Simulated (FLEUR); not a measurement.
Here is a FLEUR MaX-R8.1 (later development tree) calculation.

File inp.xml:

```xml
<?xml version="1.0" encoding="UTF-8" standalone="no"?>
<fleurInput fleurInputVersion="0.39">
   <comment>
      CaF3                                                                                                
   </comment>
   <calculationSetup>
      <cutoffs Kmax="4.1" Gmax="12.7" GmaxXC="12.7" numbands="0"/>
      <scfLoop itmax="80" minDistance="0.0001" maxIterBroyd="30" imix="Anderson" alpha="0.05" precondParam="0.0" spinf="2.0" sdNocoIR="T"/>
      <coreElectrons ctail="F" frcor="F" kcrel="0" coretail_lmax="0"/>
      <xcFunctional name="LibXC" relativisticCorrections="F">
         <LibXCName exchange="mgga_x_r2scan" correlation="mgga_c_r2scan"/>
         <AuxGGA exchange="117" correlation="130"/>
      </xcFunctional>
      <magnetism jspins="1"/>
      <soc l_soc="F" theta="0.0" phi="0.0" spav="F"/>
      <expertModes spex="0" secvar="F"/>
      <geometryOptimization l_f="F" forcealpha="1.0" forcemix="BFGS" epsdisp="0.00001" epsforce="0.00001"/>
      <ldaU l_linMix="F" mixParam="0.05" spinf="1.0"/>
   </calculationSetup>
   <cell>
      <bzIntegration valenceElectrons="31.0" mode="hist" fermiSmearingEnergy="0.00183747">
         <kPointListSelection listName="default-1"/>
         <!-- k-points included here -->
         <xi:include xmlns:xi="http://www.w3.org/2001/XInclude" href="kpts.xml"> </xi:include>
      </bzIntegration>
      <!-- symmetry operations included here -->
      <xi:include xmlns:xi="http://www.w3.org/2001/XInclude" href="sym.xml"> </xi:include>
      <bulkLattice scale="1.0">
         <bravaisMatrix>
            <row-1>   -3.5893590291481123     3.5893590291481123     6.0899882564043013</row-1>
            <row-2>    3.5893590291481123    -3.5893590291481123     6.0899882564043013</row-2>
            <row-3>    3.5893590291481123     3.5893590291481123    -6.0899882564043013</row-3>
         </bravaisMatrix>
      </bulkLattice>
   </cell>
   <atomSpecies>
      <species name="Calcium (Ca)" element="Ca" atomicNumber="20">
         <mtSphere radius="2.47" gridPoints="817" logIncrement="0.015"/>
         <atomicCutoffs lmax="10" lnonsphr="10"/>
         <electronConfig flipSpins="F">
            <coreConfig>(1s1/2) (2s1/2) (2p1/2) (2p3/2)</coreConfig>
            <valenceConfig>(3s1/2) (3p1/2) (3p3/2) (4s1/2)</valenceConfig>
         </electronConfig>
         <energyParameters s="4" p="3" d="3" f="4"/>
         <lo type="SCLO" l="0" n="3" eDeriv="0"/>
         <lo type="HELO" l="1" n="4" eDeriv="0"/>
         <lo type="HELO" l="1" n="4" eDeriv="1"/>
         <lo type="SCLO" l="2" n="3" eDeriv="2"/>
         <lo type="SCLO" l="3" n="4" eDeriv="2"/>
      </species>
      <species name="Fluorine (F)" element="F" atomicNumber="9">
         <mtSphere radius="1.89" gridPoints="625" logIncrement="0.017"/>
         <atomicCutoffs lmax="8" lnonsphr="8"/>
         <electronConfig flipSpins="F">
            <coreConfig>(1s1/2)</coreConfig>
            <valenceConfig>(2s1/2) (2p1/2) (2p3/2)</valenceConfig>
            <stateOccupation state="(2p1/2)" spinUp="0.833333" spinDown="0.833333"/>
            <stateOccupation state="(2p3/2)" spinUp="1.666667" spinDown="1.666667"/>
         </electronConfig>
         <energyParameters s="2" p="2" d="3" f="4"/>
         <lo type="SCLO" l="0" n="2" eDeriv="2"/>
         <lo type="SCLO" l="1" n="2" eDeriv="2"/>
         <lo type="SCLO" l="2" n="3" eDeriv="2"/>
      </species>
   </atomSpecies>
   <atomGroups>
      <atomGroup species="Calcium (Ca)">
         <relPos label="                   1">.0000000000 .0000000000 .0000000000</relPos>
         <force calculate="T" relaxXYZ="TTT"/>
      </atomGroup>
      <atomGroup species="Fluorine (F)">
         <relPos label="                   2">1.000/2.000 1.000/2.000 .0000000000</relPos>
         <force calculate="T" relaxXYZ="TTT"/>
      </atomGroup>
      <atomGroup species="Fluorine (F)">
         <relPos label="                   3">1.000/4.000 -1.000/4.000 1.000/2.000</relPos>
         <relPos label="                   4">-1.000/4.000 1.000/4.000 1.000/2.000</relPos>
         <force calculate="T" relaxXYZ="TTT"/>
      </atomGroup>
   </atomGroups>
   <output dos="F" band="F" slice="F">
      <checks vchk="F" cdinf="F"/>
      <bandDOS minEnergy="-.5*Htr" maxEnergy="0.5*Htr" sigma="0.015" storeEVData="T"/>
      <vacuumDOS vacdos="F" integ="F" star="F" nstars="0" locx1="0.0" locy1="0.0" locx2="0.0" locy2="0.0" nstm="0" tworkf="0.0"/>
      <unfoldingBand unfoldBand="F" supercellX="1" supercellY="1" supercellZ="1"/>
      <plotting iplot="0" polar="F">
         <plot TwoD="T" vec1="  1.0  0.0  0.0" vec2="  0.0  1.0  0.0" vec3="  0.0  0.0  1.0" zero="  0.0  0.0  0.0" file="plot"/>
      </plotting>
      <chargeDensitySlicing numkpt="0" minEigenval="0.0" maxEigenval="0.0" nnne="0" pallst="F"/>
      <specialOutput eonly="F"/>
      <moessbauerParams electricFieldGradient="T" isomerShift="T" coreHyperfine="T" valenceHyperfine="T"/>
      <magneticCircularDichroism mcd="F" energyLo="-10.0" energyUp="0.0"/>
   </output>
  <!-- We include the file relax.xml here to enable relaxations (see documentation) -->
  <xi:include xmlns:xi="http://www.w3.org/2001/XInclude" href="relax.xml"> <xi:fallback/> </xi:include>
</fleurInput>
```

The input crystal.txt:

```
CaF3
&input cartesian=F /
-1.8994070000  1.8994070000  3.2226830000
1.8994070000  -1.8994070000  3.2226830000
1.8994070000  1.8994070000  -3.2226830000
1.8897261246
1.0 1.0 1.0

4
20 0.0000000000  0.0000000000  0.0000000000
9 0.5000000000  0.5000000000  0.0000000000
9 0.2500000000  0.7500000000  0.5000000000
9 0.7500000000  0.2500000000  0.5000000000

&kpt div1=10 div2=10 div3=10 gamma=T /
```

The input inp.xml (bands):

```
<?xml version="1.0" encoding="UTF-8" standalone="no"?>
<fleurInput fleurInputVersion="0.39">
   <comment>
      CaF3                                                                                                
   </comment>
   <calculationSetup>
      <cutoffs Kmax="4.1" Gmax="12.7" GmaxXC="12.7" numbands="0"/>
      <scfLoop itmax="80" minDistance="0.0001" maxIterBroyd="30" imix="Anderson" alpha="0.05" precondParam="0.0" spinf="2.0" sdNocoIR="T"/>
      <coreElectrons ctail="F" frcor="F" kcrel="0" coretail_lmax="0"/>
      <xcFunctional name="LibXC" relativisticCorrections="F">
         <LibXCName exchange="mgga_x_r2scan" correlation="mgga_c_r2scan"/>
         <AuxGGA exchange="117" correlation="130"/>
      </xcFunctional>
      <magnetism jspins="1"/>
      <soc l_soc="F" theta="0.0" phi="0.0" spav="F"/>
      <expertModes spex="0" secvar="F"/>
      <geometryOptimization l_f="F" forcealpha="1.0" forcemix="BFGS" epsdisp="0.00001" epsforce="0.00001"/>
      <ldaU l_linMix="F" mixParam="0.05" spinf="1.0"/>
   </calculationSetup>
   <cell>
      <bzIntegration valenceElectrons="31.0" mode="hist" fermiSmearingEnergy="0.00183747">
         <kPointListSelection listName="path-1"/>
         <!-- k-points included here -->
         <xi:include xmlns:xi="http://www.w3.org/2001/XInclude" href="kpts.xml"> </xi:include>
      </bzIntegration>
      <!-- symmetry operations included here -->
      <xi:include xmlns:xi="http://www.w3.org/2001/XInclude" href="sym.xml"> </xi:include>
      <bulkLattice scale="1.0">
         <bravaisMatrix>
            <row-1>   -3.5893590291481123     3.5893590291481123     6.0899882564043013</row-1>
            <row-2>    3.5893590291481123    -3.5893590291481123     6.0899882564043013</row-2>
            <row-3>    3.5893590291481123     3.5893590291481123    -6.0899882564043013</row-3>
         </bravaisMatrix>
      </bulkLattice>
   </cell>
   <atomSpecies>
      <species name="Calcium (Ca)" element="Ca" atomicNumber="20">
         <mtSphere radius="2.47" gridPoints="817" logIncrement="0.015"/>
         <atomicCutoffs lmax="10" lnonsphr="10"/>
         <electronConfig flipSpins="F">
            <coreConfig>(1s1/2) (2s1/2) (2p1/2) (2p3/2)</coreConfig>
            <valenceConfig>(3s1/2) (3p1/2) (3p3/2) (4s1/2)</valenceConfig>
         </electronConfig>
         <energyParameters s="4" p="3" d="3" f="4"/>
         <lo type="SCLO" l="0" n="3" eDeriv="0"/>
         <lo type="HELO" l="1" n="4" eDeriv="0"/>
         <lo type="HELO" l="1" n="4" eDeriv="1"/>
         <lo type="SCLO" l="2" n="3" eDeriv="2"/>
         <lo type="SCLO" l="3" n="4" eDeriv="2"/>
      </species>
      <species name="Fluorine (F)" element="F" atomicNumber="9">
         <mtSphere radius="1.89" gridPoints="625" logIncrement="0.017"/>
         <atomicCutoffs lmax="8" lnonsphr="8"/>
         <electronConfig flipSpins="F">
            <coreConfig>(1s1/2)</coreConfig>
            <valenceConfig>(2s1/2) (2p1/2) (2p3/2)</valenceConfig>
            <stateOccupation state="(2p1/2)" spinUp="0.833333" spinDown="0.833333"/>
            <stateOccupation state="(2p3/2)" spinUp="1.666667" spinDown="1.666667"/>
         </electronConfig>
         <energyParameters s="2" p="2" d="3" f="4"/>
         <lo type="SCLO" l="0" n="2" eDeriv="2"/>
         <lo type="SCLO" l="1" n="2" eDeriv="2"/>
         <lo type="SCLO" l="2" n="3" eDeriv="2"/>
      </species>
   </atomSpecies>
   <atomGroups>
      <atomGroup species="Calcium (Ca)">
         <relPos label="                   1">.0000000000 .0000000000 .0000000000</relPos>
         <force calculate="T" relaxXYZ="TTT"/>
      </atomGroup>
      <atomGroup species="Fluorine (F)">
         <relPos label="                   2">1.000/2.000 1.000/2.000 .0000000000</relPos>
         <force calculate="T" relaxXYZ="TTT"/>
      </atomGroup>
      <atomGroup species="Fluorine (F)">
         <relPos label="                   3">1.000/4.000 -1.000/4.000 1.000/2.000</relPos>
         <relPos label="                   4">-1.000/4.000 1.000/4.000 1.000/2.000</relPos>
         <force calculate="T" relaxXYZ="TTT"/>
      </atomGroup>
   </atomGroups>
   <output dos="F" band="T" slice="F">
      <checks vchk="F" cdinf="F"/>
      <bandDOS minEnergy="-.5*Htr" maxEnergy="0.5*Htr" sigma="0.015" storeEVData="T"/>
      <vacuumDOS vacdos="F" integ="F" star="F" nstars="0" locx1="0.0" locy1="0.0" locx2="0.0" locy2="0.0" nstm="0" tworkf="0.0"/>
      <unfoldingBand unfoldBand="F" supercellX="1" supercellY="1" supercellZ="1"/>
      <plotting iplot="0" polar="F">
         <plot TwoD="T" vec1="  1.0  0.0  0.0" vec2="  0.0  1.0  0.0" vec3="  0.0  0.0  1.0" zero="  0.0  0.0  0.0" file="plot"/>
      </plotting>
      <chargeDensitySlicing numkpt="0" minEigenval="0.0" maxEigenval="0.0" nnne="0" pallst="F"/>
      <specialOutput eonly="F"/>
      <moessbauerParams electricFieldGradient="T" isomerShift="T" coreHyperfine="T" valenceHyperfine="T"/>
      <magneticCircularDichroism mcd="F" energyLo="-10.0" energyUp="0.0"/>
   </output>
  <!-- We include the file relax.xml here to enable relaxations (see documentation) -->
  <xi:include xmlns:xi="http://www.w3.org/2001/XInclude" href="relax.xml"> <xi:fallback/> </xi:include>
</fleurInput>
```

Potentials or basis: all-electron, FLAPW.

Run with:

```bash
$ inpgen -f crystal.txt -profile fastHighL
$ # inp.xml edited to the form shown
$ fleur_MPI
$ fleur_MPI   # second run, on inp.xml (bands)
```

Q: Predict the band gap along the path.

A: None (metal or under the smearing width).

Core levels (eV from the Fermi level):
```csv
atom,levels
1 Ca,"1s1/2 -3939.2, 2s1/2 -403.8, 2p1/2 -326.5, 2p3/2 -322.8"
2 F,1s1/2 -651.8
3 F,1s1/2 -651.3
4 F,1s1/2 -651.3
```

Caveat: the meta-GGA is that of a development version, with a GGA for the radial functions and cores and without core tails; an odd number of electrons without spin polarisation forces a metal; a magnetic or distorted state may lie lower.

Time and hardware: the r2SCAN band structure behind this (4 atoms in its input) needed 2.8 min of wall time on one thread of Arm Neoverse V2. Command: `inpgen -f crystal.txt -profile fastHighL; fleur_MPI; fleur_MPI (bands)`. The host was shared with other jobs.
